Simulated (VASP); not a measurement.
Crystal: CrTe.

```xyz
4
Lattice="3.9810 0.0000 0.0000 -1.9905 3.4476 0.0000 0.0000 0.0000 6.2110" Properties=species:S:1:pos:R:3 pbc="T T T"
Cr    0.0000    0.0000    0.0000
Cr    0.0000    0.0000    3.1055
Te    0.0000    2.2984    1.5528
Te    1.9905    1.1492    4.6583
```

- Program: VASP 6.6.1
- Task: relaxation of cell and atoms
- Functional: PBEsol
- Potentials or basis: VASP PAW PBE potentials, release 64 (Cr_pv, Te)
- Cutoff: 520 eV
- k mesh: 9 × 9 × 6
- Occupations: gaussian, width 0.02 eV
- Spin: collinear spin, ferromagnetic start
- Starting moments: [4.0, 4.0, 0.0, 0.0] μB
- Hubbard terms: Cr d U = 1.7 eV

At the start: pressure 5.6 GPa; volume 21.31 Å³/atom.

Q: How do energy, volume and symmetry change on relaxing?

A: Over 10 steps the energy falls by 27.3 meV/atom and the volume is 22.97 Å³/atom (+7.8 %); space group P6_3/mmc (No. 194, to 0.05 Å); moment 8.00 μB per cell.

Step by step:
| step | energy change (eV) | largest force (eV/Å) | pressure (GPa) | volume (Å³) |
| --- | --- | --- | --- | --- |
| 1 | 0.0000 | 0.0000 | 5.55 | 85.25 |
| 2 | -0.0910 | 0.0000 | -1.93 | 94.69 |
| 3 | -0.1083 | 0.0000 | 0.05 | 91.82 |
| 4 | -0.1083 | 0.0000 | -0.05 | 91.95 |
| 5 | -0.1087 | 0.0000 | -0.04 | 91.94 |
| 6 | -0.1092 | 0.0000 | -0.03 | 91.90 |
| 7 | -0.1092 | 0.0000 | -0.04 | 91.90 |
| 8 | -0.1092 | 0.0000 | -0.03 | 91.91 |
| 9 | -0.1092 | 0.0000 | 0.04 | 91.82 |
| 10 | -0.1092 | 0.0000 | 0.00 | 91.86 |

Final structure:
```xyz
4
Lattice="4.1006 0.0000 0.0000 -2.0503 3.5512 0.0000 0.0000 0.0000 6.3083" Properties=species:S:1:pos:R:3 pbc="T T T"
Cr    0.0000    0.0000    0.0000
Cr    0.0000    0.0000    3.1541
Te    0.0000    2.3675    1.5771
Te    2.0503    1.1837    4.7312
```

Caveat: the PAW data sets were made with another functional, which shifts forces and pressure a little; only a ferromagnetic start was run, and an antiferromagnetic order may lie lower in energy; the U is typed as a test and isn't derived for this compound.

Timing: the PBEsol+U cell relaxation behind this (4 atoms in its input) took 10 min on one MPI rank of Intel Xeon 6975P-C (Granite Rapids). The command was `mpirun -np 1 vasp_std > vasp.out`. The host was shared with other jobs.
